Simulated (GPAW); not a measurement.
# AlGaP2 (P-4m2) in GPAW: convergence with smearing function

Aim: find how far smearing function must go before the results for AlGaP2 settle, at PBE. This setting moves, with any that are tied to it; all else stays.

Everything below comes from runs of GPAW 26.7.0. Logs are shortened: lines on timing, memory, paths and dates and some standing lists are left out, and cuts for length are marked. The log counts tension as positive stress, the text compression.

### 1 The structure

It takes space group P-4m2 (No. 115, tetragonal). Conventional cell: a = 3.865 Å, b = 3.865 Å, c = 5.456 Å, α = 90.00°, β = 90.00°, γ = 90.00°. Ga (site symmetry -4m2) is surrounded by 4 P at 2.37 Å. P (site symmetry 2mm) has 2 Al at 2.36 Å and 2 Ga at 2.37 Å as nearest neighbours. Around Al (site symmetry -4m2) lie 4 P at 2.36 Å.

The cell comes from a database or a generator and needn't be the stable form of this composition.

### 2 With smearing function fermi-dirac

File run.py:

```python
from ase.dft.bandgap import bandgap
from ase.io import read, write
from ase.units import GPa
from gpaw import GPAW, PW

atoms = read('POSCAR')

calc = GPAW(mode=PW(600),
            xc='PBE',
            kpts={'size': (5, 5, 4), 'gamma': True},
            occupations={'name': 'fermi-dirac', 'width': 0.1},
            nbands=18,
            convergence={'density': 1e-05, 'energy': 1e-05},
            maxiter=100,
            txt='gpaw.txt')
atoms.calc = calc
energy = atoms.get_potential_energy()
forces = atoms.get_forces()
stress = atoms.get_stress()
calc.write('gs.gpw')
write('result.traj', atoms)
print(f'Energy: {energy:.6f} eV')
print('Forces (eV/A):')
print(forces.round(4))
print('Stress (GPa):', (stress / GPa).round(3))
print('Fermi level:', round(calc.get_fermi_level(), 4), 'eV')
print(f'Gap: {bandgap(calc)[0]:.4f} eV, direct: {bandgap(calc, direct=True)[0]:.4f} eV')
```

File POSCAR:

```
AlGaP2
1.0
    3.8654923400      0.0000000000      0.0000000000
    0.0000000000      3.8654923400      0.0000000000
    0.0000000000      0.0000000000      5.4556078100
Ga P Al
1 2 1
Direct
    0.0000000000      0.0000000000      0.0000000000
    0.5000000000      0.0000000000      0.7496088000
    0.0000000000      0.5000000000      0.2503912000
    0.5000000000      0.5000000000      0.5000000000
```

Potentials or basis: GPAW PAW data sets (gpaw-data 1.2.1), pw.

On the command line:

```console
OMP_NUM_THREADS=1 python run.py
```

It took 19 s on 1 thread of Arm Neoverse V1, shared host; peak memory 0.17 GiB.

It converged, with:

```yaml
Free_energy: -19.3449 eV
Pressure: 3.2 GPa
Largest_force: 0.220 eV/Å
Band_gap_on_the_k_mesh: 1.68 eV, direct
```

### 3 With smearing function gaussian

Changes to run.py since step 2:

```diff
@@ -10,3 +10,3 @@
             kpts={'size': (5, 5, 4), 'gamma': True},
-            occupations={'name': 'fermi-dirac', 'width': 0.1},
+            occupations={'name': 'methfessel-paxton', 'order': 0, 'width': 0.1},
             nbands=18,
```

POSCAR is that of step 2.

Potentials or basis: GPAW PAW data sets (gpaw-data 1.2.1), pw.

On the command line:

```console
OMP_NUM_THREADS=1 python run.py
```

It took 17 s on 1 thread of Arm Neoverse V1, shared host; peak memory 0.17 GiB.

The run converged. Its results:

```yaml
Free_energy: -19.3449 eV
Pressure: 3.2 GPa
Largest_force: 0.220 eV/Å
Band_gap_on_the_k_mesh: 1.68 eV, direct
```

### 4 With smearing function marzari-vanderbilt

Changes to run.py since step 3:

```diff
@@ -10,3 +10,3 @@
             kpts={'size': (5, 5, 4), 'gamma': True},
-            occupations={'name': 'methfessel-paxton', 'order': 0, 'width': 0.1},
+            occupations={'name': 'marzari-vanderbilt', 'width': 0.1},
             nbands=18,
```

POSCAR is that of step 3.

On the command line:

```console
OMP_NUM_THREADS=1 python run.py
```

Wall time 18 s (1 thread of Arm Neoverse V1, shared host); peak memory 0.17 GiB.

Results (log left out):

- Free energy: -19.3449 eV
- Pressure: 3.2 GPa
- Largest force: 0.220 eV/Å
- Band gap on the k mesh: 1.68 eV, direct

### 5 With smearing function methfessel-paxton

Changes to run.py since step 4:

```diff
@@ -10,3 +10,3 @@
             kpts={'size': (5, 5, 4), 'gamma': True},
-            occupations={'name': 'marzari-vanderbilt', 'width': 0.1},
+            occupations={'name': 'methfessel-paxton', 'width': 0.1, 'order': 1},
             nbands=18,
```

POSCAR is that of step 4.

On the command line:

```console
OMP_NUM_THREADS=1 python run.py
```

Wall time 17 s (1 thread of Arm Neoverse V1, shared host); peak memory 0.17 GiB.

Results (log left out):

| Quantity | Value |
| --- | --- |
| Free energy | -19.3449 eV |
| Pressure | 3.2 GPa |
| Largest force | 0.220 eV/Å |
| Band gap on the k mesh | 1.68 eV, direct |

### 6 With smearing function tetrahedron-method

Changes to run.py since step 5:

```diff
@@ -10,3 +10,3 @@
             kpts={'size': (5, 5, 4), 'gamma': True},
-            occupations={'name': 'methfessel-paxton', 'width': 0.1, 'order': 1},
+            occupations={'name': 'tetrahedron-method'},
             nbands=18,
```

POSCAR is that of step 5.

Potentials or basis: GPAW PAW data sets (gpaw-data 1.2.1), pw.

On the command line:

```console
OMP_NUM_THREADS=1 python run.py
```

Wall time 17 s (1 thread of Arm Neoverse V1, shared host); peak memory 0.17 GiB.

Results (log left out):

- Free energy: -19.3449 eV
- Pressure: 3.2 GPa
- Largest force: 0.220 eV/Å
- Band gap on the k mesh: 1.68 eV, direct

### 7 With smearing function improved-tetrahedron-method

Changes to run.py since step 6:

```diff
@@ -10,3 +10,3 @@
             kpts={'size': (5, 5, 4), 'gamma': True},
-            occupations={'name': 'tetrahedron-method'},
+            occupations={'name': 'improved-tetrahedron-method'},
             nbands=18,
```

POSCAR is that of step 6.

On the command line:

```console
OMP_NUM_THREADS=1 python run.py
```

It took 17 s on 1 thread of Arm Neoverse V1, shared host; peak memory 0.17 GiB.

The run converged. Its results:

| Quantity | Value |
| --- | --- |
| Free energy | -19.3449 eV |
| Pressure | 3.2 GPa |
| Largest force | 0.220 eV/Å |
| Band gap on the k mesh | 1.68 eV, direct |

### 8 With smearing function fixed

Changes to run.py since step 7:

```diff
@@ -10,3 +10,3 @@
             kpts={'size': (5, 5, 4), 'gamma': True},
-            occupations={'name': 'improved-tetrahedron-method'},
+            occupations={'width': 0.0},
             nbands=18,
```

POSCAR is that of step 7.

Potentials or basis: GPAW PAW data sets (gpaw-data 1.2.1), pw.

On the command line:

```console
OMP_NUM_THREADS=1 python run.py
```

gpaw.txt:

```text
__  _  _
 | _ |_)|_||  |
 |__||  | ||/\| - 26.7.0

Input parameters:
  mode=PW(ecut=600.0),
  convergence={'density': 1e-05, 'energy': 1e-05},
  kpts=MonkhorstPack(size=(5, 5, 4), gamma=True),
  maxiter=100,
  nbands=18,
  occupations=Occupations(width=0.0),
  xc=XC(name='PBE')

Diagonalizing LCAO Hamiltonian
Converting LCAO to pw mode
   .--------.
  /|        |
 * |        |
 | |        |
 | | P      |
 | |  Al    |
 |P|        |
 | .--------.
 |/        /
 Ga-------*

Atoms  # Å, Bohr magnetons
|   | symbol |        x |        y |        z |    initial magnetic moments |
|---|--------|----------|----------|----------|-----------------------------|
| 0 |     Ga | 0.000000 | 0.000000 | 0.000000 | ( 0.0000,  0.0000,  0.0000) |
| 1 |      P | 1.932746 | 0.000000 | 4.089572 | ( 0.0000,  0.0000,  0.0000) |
| 2 |      P | 0.000000 | 1.932746 | 1.366036 | ( 0.0000,  0.0000,  0.0000) |
| 3 |     Al | 1.932746 | 1.932746 | 2.727804 | ( 0.0000,  0.0000,  0.0000) |

Unit cell  # Å
| periodic |        x |        y |        z |  lengths |    angles |
|----------|----------|----------|----------|----------|-----------|
|      yes | 3.865492 | 0.000000 | 0.000000 | 3.865492 | 90.000000 |
|      yes | 0.000000 | 3.865492 | 0.000000 | 3.865492 | 90.000000 |
|      yes | 0.000000 | 0.000000 | 5.455608 | 5.455608 | 90.000000 |

Number of symmetries: 8
Symmetry operations  # r_c * U_cc + t_c -> r_c
|   | kind |            matrix            |
|---|------|------------------------------|
| 0 |  E   |  1, 0, 0,  0, 1, 0,  0, 0, 1 |
| 1 |  σ   |  1, 0, 0,  0,-1, 0,  0, 0, 1 |
| 2 |  C2  |  0, 1, 0,  1, 0, 0,  0, 0,-1 |
| 3 |  S4  |  0, 1, 0, -1, 0, 0,  0, 0,-1 |
| 4 |  S4  |  0,-1, 0,  1, 0, 0,  0, 0,-1 |
| 5 |  C2  |  0,-1, 0, -1, 0, 0,  0, 0,-1 |
| 6 |  σ   | -1, 0, 0,  0, 1, 0,  0, 0, 1 |
| 7 |  C2  | -1, 0, 0,  0,-1, 0,  0, 0, 1 |

BZ-sampling:
  Number of BZ points: 100
  Number of IBZ points: 18

  Monkhorst-Pack size: [5, 5, 4]
  Monkhorst-Pack shift: [0.0, 0.0, 0.125]

K-points  # in reciprocal-cell coordinates
|     |                                coordinates |     weight |
|-----|--------------------------------------------|------------|
|   0 | (  0.00000000,   0.00000000,   0.00000000) | 0.01000000 |
|   1 | (  0.00000000,   0.00000000,   0.25000000) | 0.02000000 |
|   2 | (  0.00000000,   0.00000000,   0.50000000) | 0.01000000 |
|   3 | (  0.20000000,   0.00000000,   0.00000000) | 0.04000000 |
|   4 | (  0.20000000,   0.00000000,   0.25000000) | 0.08000000 |
|   5 | (  0.20000000,   0.00000000,   0.50000000) | 0.04000000 |
|   6 | (  0.20000000,   0.20000000,   0.00000000) | 0.04000000 |
|   7 | (  0.20000000,   0.20000000,   0.25000000) | 0.08000000 |
|   8 | (  0.20000000,   0.20000000,   0.50000000) | 0.04000000 |
|   9 | (  0.40000000,   0.00000000,   0.00000000) | 0.04000000 |
| ... |                                            |            |
|  17 | (  0.40000000,   0.40000000,   0.50000000) | 0.04000000 |

Plane wave coefficients: 2743
Cutoff: 600.0 eV

Spin-components: 1 (collinear spins)
Bands:           18
Projectors:      20
Spin-degeneracy: 2
Datatype:        complex128

Parallelization:
  kpt:    1
  domain: 1
  band:   1

Density:
  Valence electrons: 16.0
  Components: 1
  Grid points: [24 24 32]
  Charge: 0.0  # |e|

Potential:
  Grid points: [24 24 32]

species:
  Ga:
    name:    Gallium
    Z:       31.0
    valence: 3
    core:    28
    charge:  0.0  # [|e|]
    compensation charges:
      type: gauss
      rc: 0.37  # [Å]
      lmax: 2
    cutoffs:
      filter: 2.06  # [Å]
      core: 4.17  # [Å]
    projectors
    | kind |    occ | energy [eV] | rcut [Å] |
    |------|--------|-------------|----------|
    |   4s |  2.000 |      -8.945 |    1.164 |
    |   4p |  1.000 |      -2.580 |    1.164 |
    |    s |        |      18.266 |    1.164 |
    |    p |        |      24.631 |    1.164 |
    |    d |        |       0.000 |    1.164 |

    Using partial waves for Ga as LCAO basis

  P:
    name:    Phosphorus
    Z:       15.0
    valence: 5
    core:    10
    charge:  0.0  # [|e|]
    compensation charges:
      type: gauss
      rc: 0.30  # [Å]
      lmax: 2
    cutoffs:
      filter: 1.69  # [Å]
      core: 1.81  # [Å]
    projectors
    | kind |    occ | energy [eV] | rcut [Å] |
    |------|--------|-------------|----------|
    |   3s |  2.000 |     -13.968 |    0.953 |
    |   3p |  3.000 |      -5.506 |    0.953 |
    |    s |        |      13.244 |    0.953 |
    |    p |        |      21.705 |    0.953 |
    |    d |        |       0.000 |    0.953 |

    Using partial waves for P as LCAO basis

  Al:
    name:    Aluminium
    Z:       13.0
    valence: 3
    core:    10
    charge:  0.0  # [|e|]
    compensation charges:
      type: gauss
      rc: 0.34  # [Å]
      lmax: 2
    cutoffs:
      filter: 1.91  # [Å]
      core: 2.36  # [Å]
    projectors
    | kind |    occ | energy [eV] | rcut [Å] |
    |------|--------|-------------|----------|
    |   3s |  2.000 |      -7.753 |    1.085 |
    |   3p |  1.000 |      -2.712 |    1.085 |
    |    s |        |      19.459 |    1.085 |
    |    p |        |      24.499 |    1.085 |
    |    d |        |       0.000 |    1.085 |

    Using partial waves for Al as LCAO basis

Reference energy: -78093.922111  # eV

eigensolver:
  PPCG
  Converge bands: occupied
  niter=2

density mixing:
  MSR1-Mixer
  Pratt-step length: 0.05
  Maximum mixing coefficient: 0.75
  Old densities: 10
  SVD Regularization: 0.005
  Good broyden scale: 1.0
  Trust region scale: 1.0
  Backstep threshold: 4.0
  History deletion threshold: 6.0
  Fourier metric: weight=20.0, sigma=0.015

occupation numbers:
  # Zero width

poisson solver:
  ecut: 4800.0  # eV

xc functional:
  name: PBE with 2 nearest neighbor stencil

convergence criteria:
- Maximum integral of absolute [dens]ity change: 1e-05 electrons / valence electron
- Maximum [total energy] change in last 3 cyles: 1e-05 eV / valence electron
- Maximum integral of absolute [eigenst]ate change: 4e-08 eV^2 / valence electron
maximum number of iterations: 100

SCF iterations
|iter     | |      energy | eigst |  dens |
|---------|-|-------------|-------|-------|
|iter:   1| |  -19.793378 | -0.22 |       |
|iter:   2| |  -19.708101 | -2.21 | -0.80 |
|iter:   3| |  -19.343416 | -1.69 | -0.84 |
|iter:   4| |  -19.345319 | -3.14 | -1.48 |
|iter:   5| |  -19.345018 | -3.88 | -1.99 |
|iter:   6| |  -19.344812 | -4.83 | -2.48 |
|iter:   7| |  -19.344851 | -6.12 | -2.95 |
|iter:   8| |  -19.344851c| -7.68c| -3.89 |
|iter:   9| |  -19.344851c| -7.56c| -4.39 |
|iter:  10| |  -19.344851c| -8.59c| -5.28c|

Converged in 10 steps
Energy contributions relative to reference atoms: (reference = -78093.922111)

Energy contributions:
  Kinetic:          38.232641
  Coulomb:         -33.541276
  Zero:             -0.006624
  External:          0.000000
  Xc:              -24.029593
  Entropy:           0.000000
  Spinorbit:         0.000000
  ----------------------------
  Free energy:     -19.344851
  Extrapolated:    -19.344851

dipole moment: (-20.287624, -20.287624, -13.897684)  # |e|*Ang

Fermi level: 5.400
Eigenvalues  # (at kpt = [0.000, 0.000, 0.000])
| band index |      eig [eV] | occ [0-2] |
|------------|---------------|-----------|
|          0 |        -7.404 |     2.000 |
|          1 |        -4.828 |     2.000 |
|          2 |        -1.423 |     2.000 |
|          3 |         2.182 |     2.000 |
|          4 |         2.182 |     2.000 |
|          5 |         4.521 |     2.000 |
[... 8 lines left out ...]
|         14 |        13.687 |     0.000 |
|         15 |        13.810 |     0.000 |
|        ... |               |           |
|         17 |        15.430 |     0.000 |

Gap: 1.685 eV
Transition (v -> c):
  (s=0, k=0, n=7, [0.00, 0.00, 0.00]) -> (s=0, k=0, n=8, [0.00, 0.00, 0.00])
No difference between direct/indirect transitions

Forces  # eV/Ang
|       x |       y |        z |
|---------|---------|----------|
| 0.00000 | 0.00000 |  0.00000 |  # Ga   0
| 0.00000 | 0.00000 | -0.22021 |  # P    1
| 0.00000 | 0.00000 |  0.22021 |  # P    2
| 0.00000 | 0.00000 |  0.00000 |  # Al   3

Stress tensor  # eV/Ang^3
|         x |         y |         z |
|-----------|-----------|-----------|
| -0.020152 |  0.000000 | -0.000000 |
|  0.000000 | -0.020152 |  0.000000 |
| -0.000000 |  0.000000 | -0.018772 |

# Writing to gs.gpw (mode='')
```

It took 17 s on 1 thread of Arm Neoverse V1, shared host; peak memory 0.17 GiB.

Results:

- Free energy: -19.3449 eV
- Pressure: 3.2 GPa
- Largest force: 0.220 eV/Å
- Band gap on the k mesh: 1.68 eV, direct

### 9 Summary

| smearing function | energy less the tightest run, at zero smearing (meV/atom) | SCF cycles | CPU time (s) | peak memory (GiB) |
| --- | --- | --- | --- | --- |
| fermi-dirac | 0.00 | 10 | 18 | 0.17 |
| gaussian | 0.00 | 10 | 17 | 0.17 |
| marzari-vanderbilt | 0.00 | 10 | 18 | 0.17 |
| methfessel-paxton | 0.00 | 10 | 17 | 0.17 |
| tetrahedron-method | 0.00 | 10 | 17 | 0.17 |
| improved-tetrahedron-method | 0.00 | 10 | 17 | 0.17 |
| fixed | 0.00 | 10 | 17 | 0.17 |

Against the tightest run, the energy stays within 1 meV/atom from fermi-dirac on. The tightest run that finished is the yardstick and may itself not be fully converged.

Caveats: an odd mesh through Γ misses points on the zone boundary, where band edges often lie.
